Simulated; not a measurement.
# Mo2N (I4_1/amd): a series of runs

Aim: see how the results for Mo2N move with the level of theory and the settings. Levels: PBE, PBEsol+U. Tasks: band structure.

All numbers are computed with an electronic-structure code; they aren't measurements. Logs are shortened: lines on timing, memory, paths and dates and some standing lists are left out, and cuts for length are marked.

### Step 1. The crystal as given

It takes space group I4_1/amd (No. 141, tetragonal). Conventional cell: a = 4.200 Å, b = 4.200 Å, c = 8.000 Å, α = 90.00°, β = 90.00°, γ = 90.00°. Around Mo (site symmetry 2mm) lie 3 N at 2.06 to 2.10 Å. N (site symmetry -4m2) is surrounded by 6 Mo at 2.06 to 2.10 Å.

### Step 2. Band structure, PBE, spin-orbit coupling, no magnetisation

The input, input.yaml:

```yaml
crystal:
  lattice:
    - [-2.1, 2.1, 4.0]
    - [2.1, -2.1, 4.0]
    - [2.1, 2.1, -4.0]
  atoms:
    - { symbol: Mo, position: [0.742, 0.742, 0.0] }
    - { symbol: Mo, position: [0.492, 0.992, 0.5] }
    - { symbol: Mo, position: [0.008, 0.508, 0.5] }
    - { symbol: Mo, position: [0.258, 0.258, 0.0] }
    - { symbol: "N", position: [0.75, 0.25, 0.5] }
    - { symbol: "N", position: [0.0, 0.0, 0.0] }
hamiltonian:
  xc: pbe
  pseudopotentials: { kind: paw_fr }
magnetization:
  noncollinear: true
  spin_orbit: true
kpoints:
  mp_grid: { grid: [9, 9, 9] }
  band_path:
    path:
      - [[0.0, 0.0, 0.0], [0.0, 0.0, 0.5], [-0.1378125, 0.1378125, 0.5], [-0.31890625, 0.31890625, 0.31890625], [0.0, 0.0, 0.0], [0.5, 0.5, -0.5], [0.31890625, 0.68109375, -0.31890625], [0.0, 0.5, 0.0], [0.25, 0.25, 0.25], [0.5, 0.5, -0.1378125], [0.5, 0.5, -0.5]]
      - [[0.0, 0.0, 0.5], [0.25, 0.25, 0.25]]
    npoints: 14
scf:
  occupations: { method: fermi_dirac, width: 0.05 }
  n_extra_bands: 15
output:
  forces: true
  stress: true
  eigenvalues: true
  fatbands: true
```

Potentials or basis: built-in PAW.

Started as:

```bash
dft run input.yaml --threads 2 --pin off --max-ram 5632MiB --backend cpu --events-out ev --progress --plain --runs-dir out
```

What it wrote:

```text
Warning: RAYON_NUM_THREADS=2 ignored (pool sized by the plan → 2); use --threads N
scf.n_extra_bands = 15 over 66 filled bands (N_el = 66.0): the run solves 81 bands
Engine: dft, aarch64-unknown-linux-gnu
Pseudopotentials: kind: paw_fr
Pseudopotential: Mo, paw_fr, valence charge 14, recommended cutoff 420 eV (normal), Mo.paw#standard-fr
Pseudopotential: N, paw_fr, valence charge 5, recommended cutoff 420 eV (normal), N.paw#standard-fr
Functional definition: PBE
  parameter kappa = 0.804
  parameter beta = 0.06672455060314922
  exchange = pbe_x(kappa = kappa, mu = beta*pi^2/3)
  correlation = pbe_c(beta = beta)
non-collinear run that drives no moment, with spin-orbit: no starting moment large enough to seed its density (crystal.atoms[].spin), no starting occupations that ask for one, no magnetisation constraint and no magnetic field, so the semilocal B_xc is pinned to zero
Crystal: 6 atoms, lattice volume = 70.560 Å³
Basis set: ecut = 420 eV, 1345 PW (Γ), exchange–correlation on 72×72×72 points (8 copies of the dense FFT grid, shifted against one another)
Bands: 81, of which v1, the nominal top of the filled ones, is band 66 counted from 1 (65 counted from 0)
Symmetry: 16 space group operations + 16 with time reversal
Magnetic group: BNS 141.552 (UNI 1212), of the structure as read, at distance tolerance 4.1e-5 Å
k-points: 75 of 729
Projection manifold: j_resolved (fully-relativistic pseudo-atomic orbitals)
Non-local potential: Mo, projectors of the file, l = 0: 3, l = 1: 4, l = 2: 4, l = 3: 2
Non-local potential: N, projectors of the file, l = 0: 2, l = 1: 4, l = 2: 2
PAW form: soft (Blöchl's): semilocal exchange-correlation on the pseudo side does not see the compensation charge
[... 33 lines left out ...]
--- Per-component energies (eV) ---
  E_band       = -130.228712
  E_kinetic    = 2038.253218
  E_local      = -3358.808849  (includes V_loc(G=0)·N_el)
  E_nonlocal   = 660.215985
  E_hartree    = 1108.893161
  E_xc         = -857.853869
  E_vxc        = -1074.160905  (∫ρ·V_xc dr)
  E_paw        = -13063.521280  (= ΣΔE_a)
  E_vpaw       = -613.514848  (= ΣTr[D̂ρ^β])
  E_aug_tail   = 0.000480  (compensation charges beyond the density's cutoff)
  E_ewald      = -7125.465775
  E_smearing   = -0.033494  (= −TS)
  E_closure    = -0.000000  (closes the sum)
  Σ components = -20598.320424   (vs F -20598.320424, Δ=0.00e0)
--- Forces (eV/Å), atoms counted from 1 ---
  atom   1  Mo     0.00000000    -0.00000000    -0.38615553
  atom   2  Mo     0.00000000    -0.00000000    -0.38615553
  atom   3  Mo     0.00000000    -0.00000000     0.38615553
  atom   4  Mo     0.00000000    -0.00000000     0.38615553
  atom   5  N     -0.00000000    -0.00000000     0.00000000
  atom   6  N     -0.00000000    -0.00000000     0.00000000
  max |Σ_I F_I| component: 2.16e-17 eV/Å
--- Stress (GPa, compression-positive) ---
       10.510783       0.000000       0.000000
        0.000000      10.510783      -0.000000
       -0.000000       0.000000      10.959042
  P = ⅓ Tr σ = 10.6602 GPa (106.602 kbar)
--- Band table (eV; the first three rows and the last of 75) ---
  k-point 0: bands = ["-40.2536", "-40.2536", "-40.0448", "-40.0448", "-40.0399", "-40.0399", "-40.0105", "-40.0105", "-16.1591", "-16.1591", "-16.0929", "-16.0929", "-16.0908", "-16.0908", "-15.6064", "-15.6064", "-13.9410", "-13.9410", "-13.6978", "-13.6978", "-13.6590", "-13.6590", "-13.6182", "-13.6182", "-13.5928", "-13.5928", "-13.3760", "-13.3760", "-12.9861", "-12.9861", "-12.9265", "-12.9265", "3.7345", "3.7345", "4.2394", "4.2394", "14.4982", "14.4982", "15.4483", "15.4483", "15.5473", "15.5473", "15.6364", "15.6364", "15.9214", "15.9214", "15.9624", "15.9624", "16.0505", "16.0505", "16.1808", "16.1808", "16.9070", "16.9070", "19.2568", "19.2568", "19.3346", "19.3346", "19.8906", "19.8906", "20.5835", "20.5835", "20.6509", "20.6509", "20.7463", "20.7463", "20.8644", "20.8644", "21.2106", "21.2106", "21.7595", "21.7595", "23.2682", "23.2682", "23.7058", "23.7058", "24.0709", "24.0709", "24.1577", "24.1577", "24.3257"]
  k-point 1: bands = ["-40.2412", "-40.2412", "-40.0498", "-40.0498", "-40.0452", "-40.0452", "-40.0125", "-40.0125", "-16.1557", "-16.1557", "-16.0888", "-16.0888", "-16.0827", "-16.0827", "-15.6360", "-15.6360", "-13.9387", "-13.9387", "-13.7627", "-13.7627", "-13.6722", "-13.6722", "-13.5837", "-13.5837", "-13.4972", "-13.4972", "-13.3685", "-13.3685", "-13.0222", "-13.0222", "-12.9581", "-12.9581", "3.9107", "3.9107", "4.3869", "4.3869", "14.3376", "14.3376", "14.8060", "14.8060", "15.0946", "15.0946", "15.5508", "15.5508", "15.7336", "15.7336", "15.7880", "15.7880", "16.2128", "16.2128", "16.6458", "16.6458", "17.1496", "17.1496", "19.1671", "19.1671", "19.4200", "19.4200", "19.6832", "19.6832", "19.9934", "19.9934", "20.5022", "20.5022", "20.8355", "20.8355", "20.8558", "20.8558", "22.1678", "22.1678", "22.2055", "22.2055", "22.7274", "22.7274", "23.6152", "23.6152", "23.9147", "23.9147", "24.0979", "24.0979", "24.2327"]
  k-point 2: bands = ["-40.2072", "-40.2072", "-40.0625", "-40.0625", "-40.0588", "-40.0588", "-40.0203", "-40.0203", "-16.1492", "-16.1492", "-16.0838", "-16.0838", "-16.0619", "-16.0619", "-15.7162", "-15.7162", "-13.9371", "-13.9371", "-13.8120", "-13.8120", "-13.6813", "-13.6813", "-13.5270", "-13.5270", "-13.3825", "-13.3825", "-13.3139", "-13.3139", "-13.1415", "-13.1415", "-13.0008", "-13.0008", "4.3826", "4.3826", "4.7771", "4.7771", "13.8434", "13.8434", "13.8800", "13.8800", "14.3968", "14.3968", "14.7651", "14.7651", "14.9621", "14.9621", "15.4085", "15.4085", "16.8726", "16.8726", "17.2773", "17.2773", "18.0073", "18.0073", "18.8970", "18.8970", "19.3929", "19.3929", "19.5787", "19.5787", "19.8108", "19.8108", "20.0966", "20.0966", "21.1482", "21.1482", "21.5185", "21.5185", "21.6397", "21.6397", "22.7280", "22.7280", "22.8138", "22.8138", "23.0283", "23.0283", "23.7517", "23.7517", "24.0533", "24.0533", "24.6593"]
  k-point 74: bands = ["-40.1324", "-40.1324", "-40.1321", "-40.1321", "-40.0469", "-40.0469", "-40.0397", "-40.0397", "-16.1102", "-16.1102", "-16.0955", "-16.0955", "-15.8978", "-15.8978", "-15.8968", "-15.8968", "-13.8414", "-13.8414", "-13.8183", "-13.8183", "-13.6046", "-13.6046", "-13.5390", "-13.5390", "-13.4050", "-13.4050", "-13.3136", "-13.3136", "-13.1360", "-13.1360", "-13.0962", "-13.0962", "4.1187", "4.1187", "4.1273", "4.1273", "14.5328", "14.5328", "14.7076", "14.7076", "15.4796", "15.4796", "15.5713", "15.5713", "16.3779", "16.3779", "16.3959", "16.3959", "16.4350", "16.4350", "16.6983", "16.6983", "16.8392", "16.8392", "16.8640", "16.8640", "17.9190", "17.9190", "18.1672", "18.1672", "21.4780", "21.4780", "21.5069", "21.5069", "21.5679", "21.5679", "21.5725", "21.5725", "22.3427", "22.3427", "22.4504", "22.4504", "23.2721", "23.2721", "23.5703", "23.5703", "23.9215", "23.9215", "24.0637", "24.0637", "24.2054"]
```

Wall time 4.1 min (2 threads of Arm Neoverse V1, shared host); peak memory 1.1 GiB.

Results:

- Free energy: -20598.3204 eV
- Pressure: 10.7 GPa
- Largest force: 0.386 eV/Å
- Band gap on the k mesh: none (metal or under the smearing width)

Forces in eV/Å, atoms in the order of the input:
```
Mo   0.000  0.000 -0.386
Mo   0.000  0.000 -0.386
Mo   0.000  0.000  0.386
Mo   0.000  0.000  0.386
N    0.000  0.000  0.000
N    0.000  0.000  0.000
```

Levels at the corners of the path, in eV from the Fermi level:
```
point  band 62  band 63  band 64  band 65  band 66  band 67
    Γ    -0.90    -0.83    -0.83    -0.74    -0.74    -0.62
    X    -1.61    -1.61    -1.61     0.09     0.09     0.09
    Y    -1.70    -1.67    -1.67     0.44     0.44     0.45
    S    -1.19    -1.08    -1.08    -0.27    -0.27    -0.13
    Γ    -0.90    -0.83    -0.83    -0.74    -0.74    -0.62
    Z     0.14     0.14     0.14     0.19     0.19     0.19
   S1    -1.19    -1.08    -1.08    -0.27    -0.27    -0.13
    N    -1.78    -0.75    -0.75    -0.39    -0.39    -0.18
    P    -1.31    -1.31    -1.31     0.75     0.75     0.78
   Y1    -1.70    -1.67    -1.67     0.44     0.44     0.45
    Z     0.14     0.14     0.14     0.19     0.19     0.19
    X    -1.61    -1.61    -1.61     0.09     0.09     0.09
    P    -1.31    -1.31    -1.31     0.75     0.75     0.78
```

### Step 3. Band structure, PBEsol+U

input.yaml, as its differences from that of step 2:

```diff
@@ -13,7 +13,5 @@
 hamiltonian:
-  xc: pbe
-  pseudopotentials: { kind: paw_fr }
-magnetization:
-  noncollinear: true
-  spin_orbit: true
+  xc: pbesol
+  pseudopotentials: { kind: paw }
+  hubbard: { sites: [{ species: Mo, l: d, u_eff: 7.0 }] }
 kpoints:
@@ -32,2 +30,6 @@
   eigenvalues: true
-  fatbands: true
+  fatbands: false
+  write_density: true
+  write_potential: true
+  elf: true
+  volumetric_format: npy
```

Potentials or basis: built-in PAW.

Started as:

```bash
dft run input.yaml --threads 2 --pin off --max-ram 5632MiB --backend cpu --events-out ev --progress --plain --runs-dir out
```

It took 24 s on 2 threads of Arm Neoverse V1, shared host; peak memory 0.81 GiB.

It converged, with:

```
Free energy            : -20315.5805 eV
Pressure               : 8.5 GPa
Largest force          : 1.214 eV/Å
Band gap on the k mesh : none (metal or under the smearing width)
```

Forces on the atoms (eV/Å):
```
Mo   0.000  0.000 -1.214
Mo   0.000  0.000 -1.214
Mo   0.000  0.000  1.214
Mo   0.000  0.000  1.214
N    0.000  0.000  0.000
N    0.000  0.000  0.000
```

Stress tensor (GPa, compression positive):
```
 5.73  0.00  0.00
 0.00  5.73  0.00
 0.00  0.00 13.99
```

Levels at the corners of the path, in eV from the Fermi level:
| point | band 29 | band 30 | band 31 | band 32 | band 33 | band 34 | band 35 | band 36 | band 37 | band 38 |
| --- | --- | --- | --- | --- | --- | --- | --- | --- | --- | --- |
| Γ | -2.86 | -1.99 | -0.91 | -0.91 | -0.32 | -0.32 | 0.32 | 1.40 | 2.24 | 2.32 |
| X | -1.88 | -1.88 | -1.09 | -1.09 | -0.13 | -0.13 | 1.71 | 1.71 | 1.78 | 1.78 |
| Y | -2.38 | -2.38 | -1.49 | -1.49 | -0.06 | -0.06 | 1.51 | 1.51 | 1.81 | 1.81 |
| S | -3.03 | -2.12 | -1.51 | -0.70 | -0.55 | -0.45 | 0.82 | 1.21 | 1.93 | 2.07 |
| Γ | -2.86 | -1.99 | -0.91 | -0.91 | -0.32 | -0.32 | 0.32 | 1.40 | 2.24 | 2.32 |
| Z | -4.11 | -4.11 | -0.18 | -0.18 | 0.16 | 0.16 | 1.28 | 1.28 | 2.29 | 2.29 |
| S1 | -3.03 | -2.12 | -1.51 | -0.70 | -0.55 | -0.45 | 0.82 | 1.21 | 1.93 | 2.07 |
| N | -2.58 | -2.48 | -2.18 | -0.62 | -0.28 | 0.13 | 0.16 | 1.10 | 1.89 | 2.06 |
| P | -1.78 | -1.78 | -0.74 | -0.74 | 0.19 | 0.19 | 1.54 | 1.54 | 2.15 | 2.15 |
| Y1 | -2.38 | -2.38 | -1.49 | -1.49 | -0.06 | -0.06 | 1.51 | 1.51 | 1.81 | 1.81 |
| Z | -4.11 | -4.11 | -0.18 | -0.18 | 0.16 | 0.16 | 1.28 | 1.28 | 2.29 | 2.29 |
| X | -1.88 | -1.88 | -1.09 | -1.09 | -0.13 | -0.13 | 1.71 | 1.71 | 1.78 | 1.78 |
| P | -1.78 | -1.78 | -0.74 | -0.74 | 0.19 | 0.19 | 1.54 | 1.54 | 2.15 | 2.15 |

Eigenvalues of the final occupation matrices:
| site | spin | trace | eigenvalues |
| --- | --- | --- | --- |
| site 1 | 1 | 2.55 | 0.33 0.37 0.49 0.59 0.77 |
| site 2 | 1 | 2.55 | 0.33 0.37 0.49 0.59 0.77 |
| site 3 | 1 | 2.55 | 0.33 0.37 0.49 0.59 0.77 |
| site 4 | 1 | 2.55 | 0.33 0.37 0.49 0.59 0.77 |

Caveat: U without spin polarisation on a metal has little footing; the PAW data sets come from PBE, with cores solved anew for the run's functional, which leaves a small shift of forces and pressure; forces of over 1 eV/Å show positions far from the minimum, so gaps and moduli don't describe the material at rest.
